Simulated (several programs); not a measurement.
**Many methods on one cell: ZnCl2 (R-3m)**

A 3-atom cell of ZnCl2 started from a crystallographic database, relaxed with r2SCAN+rVV10 in the unnamed code, was computed with several methods. The symmetry is R-3m (No. 166, trigonal); a = 3.535 Å, c = 17.427 Å in the conventional setting, 20.95 Å³ an atom. Around Zn lie 6 Cl at 2.45 Å; around Cl lie 3 Zn at 2.45 Å. (Simulation; spin polarisation is off.)

```yaml
crystal:
  lattice:
    - [1.76727, 1.02033, 5.80912]
    - [-1.76727, 1.02033, 5.80912]
    - [0.00000, -2.04067, 5.80912]
  atoms:
    - { symbol: Zn, position: [0.00000, 0.00000, 0.00000] }
    - { symbol: Cl, position: [0.25512, 0.25512, 0.25512] }
    - { symbol: Cl, position: [0.74488, 0.74488, 0.74488] }
```

Gaps and times are for a single point on this cell; volume and bulk modulus come from each method's own relaxation or energy curve at fixed shape, which is too stiff where a cell has free coordinates or axes. Times are rough, from shared hosts (Intel Xeon Platinum 8488C), and each method has its own mesh and cell size. A double dagger marks a value from a curve with shape and coordinates held. A star marks a curve whose lowest point is an end point. PM6 (MOPAC), PM7 (MOPAC), GFN1-xTB (tblite), GFN2-xTB (tblite) treat a cluster of cells at its zone centre, which samples few k points: where these miss a band edge, the gap comes out too large for that reason alone. Gaps from k meshes are read at a limited set of points (mesh, symmetry points, PBE's band edges), so each method's own least gap may be somewhat smaller. xTB and the PM methods were fitted mostly to molecules, and can miss a solid's gap by electronvolts. Minimal bases can be far off for gaps. Times of the plane-wave ladder aren't listed, since it ran on unlike processors and cards. Curves at held shape can't give the bulk modulus of a layered or molecular crystal, so none is listed. GLLB-SC's gap includes the derivative discontinuity. d marks a direct gap, i an indirect one (no mark: not told apart), a dash a value that wasn't computed or didn't pass its checks.

```json
{"method": "PBE-D3(BJ)", "kind": "semilocal", "gap (eV)": "–", "own volume (Å³/atom)": "21.38", "bulk modulus (GPa)": "–", "atoms computed": "3", "processor time": "–"}
{"method": "r2SCAN+rVV10", "kind": "semilocal", "gap (eV)": "–", "own volume (Å³/atom)": "20.95", "bulk modulus (GPa)": "–", "atoms computed": "3", "processor time": "–"}
{"method": "PBE-D4", "kind": "semilocal", "gap (eV)": "–", "own volume (Å³/atom)": "21.50", "bulk modulus (GPa)": "–", "atoms computed": "3", "processor time": "–"}
{"method": "light PBE (260 eV and a coarse mesh)", "kind": "light plane-wave", "gap (eV)": "4.35 i", "own volume (Å³/atom)": "–", "bulk modulus (GPa)": "–", "atoms computed": "3", "processor time": "0.77 s"}
{"method": "PBE", "kind": "semilocal", "gap (eV)": "4.30 i", "own volume (Å³/atom)": "–", "bulk modulus (GPa)": "–", "atoms computed": "3", "processor time": "–"}
{"method": "LDA", "kind": "semilocal", "gap (eV)": "3.98 i", "own volume (Å³/atom)": "–", "bulk modulus (GPa)": "–", "atoms computed": "3", "processor time": "–"}
{"method": "GFN1-xTB (DFTB+)", "kind": "tight binding", "gap (eV)": "4.31 d", "own volume (Å³/atom)": "–", "bulk modulus (GPa)": "–", "atoms computed": "3", "processor time": "–"}
{"method": "GFN1-xTB (tblite)", "kind": "tight binding", "gap (eV)": "4.09", "own volume (Å³/atom)": "21.06‡", "bulk modulus (GPa)": "–", "atoms computed": "cluster", "processor time": "–"}
{"method": "r2SCAN", "kind": "semilocal", "gap (eV)": "4.99 i", "own volume (Å³/atom)": "–", "bulk modulus (GPa)": "–", "atoms computed": "3", "processor time": "–"}
{"method": "PM7 (MOPAC)", "kind": "semi-empirical", "gap (eV)": "6.95", "own volume (Å³/atom)": "18.99*‡", "bulk modulus (GPa)": "–", "atoms computed": "cluster", "processor time": "–"}
{"method": "GFN2-xTB (tblite)", "kind": "tight binding", "gap (eV)": "5.16", "own volume (Å³/atom)": "20.24‡", "bulk modulus (GPa)": "–", "atoms computed": "cluster", "processor time": "–"}
{"method": "PM6 (MOPAC)", "kind": "semi-empirical", "gap (eV)": "5.93", "own volume (Å³/atom)": "–", "bulk modulus (GPa)": "–", "atoms computed": "cluster", "processor time": "–"}
{"method": "PBE/single zeta (GPAW)", "kind": "small basis", "gap (eV)": "4.13 i", "own volume (Å³/atom)": "–", "bulk modulus (GPa)": "–", "atoms computed": "3", "processor time": "–"}
{"method": "PBE/SZV (CP2K)", "kind": "small basis", "gap (eV)": "4.57 i", "own volume (Å³/atom)": "–", "bulk modulus (GPa)": "–", "atoms computed": "3", "processor time": "–"}
{"method": "PBE/DZVP (CP2K)", "kind": "small basis", "gap (eV)": "4.31 i", "own volume (Å³/atom)": "–", "bulk modulus (GPa)": "–", "atoms computed": "3", "processor time": "–"}
{"method": "GLLB-SC (GPAW)", "kind": "model potential", "gap (eV)": "6.85", "own volume (Å³/atom)": "–", "bulk modulus (GPa)": "–", "atoms computed": "3", "processor time": "–"}
{"method": "LC-ωPBE", "kind": "hybrid", "gap (eV)": "11.20 i", "own volume (Å³/atom)": "–", "bulk modulus (GPa)": "–", "atoms computed": "3", "processor time": "–"}
{"method": "HSE06", "kind": "hybrid", "gap (eV)": "5.85 i", "own volume (Å³/atom)": "–", "bulk modulus (GPa)": "–", "atoms computed": "3", "processor time": "–"}
{"method": "PBE0", "kind": "hybrid", "gap (eV)": "6.57 i", "own volume (Å³/atom)": "–", "bulk modulus (GPa)": "–", "atoms computed": "3", "processor time": "–"}
{"method": "DDH-PBE0", "kind": "hybrid", "gap (eV)": "6.83 i", "own volume (Å³/atom)": "–", "bulk modulus (GPa)": "–", "atoms computed": "3", "processor time": "–"}
{"method": "r2SCAN0", "kind": "hybrid", "gap (eV)": "7.03 i", "own volume (Å³/atom)": "–", "bulk modulus (GPa)": "–", "atoms computed": "3", "processor time": "–"}
```

Against HSE06 (5.85 eV) and with closed or daggered gaps left aside, the nearest gap at the points sampled is that of PM6 (MOPAC) (+0.08 eV) and the farthest that of LC-ωPBE (+5.35 eV). HSE06 is only a yardstick of convenience: for gaps this wide it usually falls short of measured ones, so a larger value can be the better one.
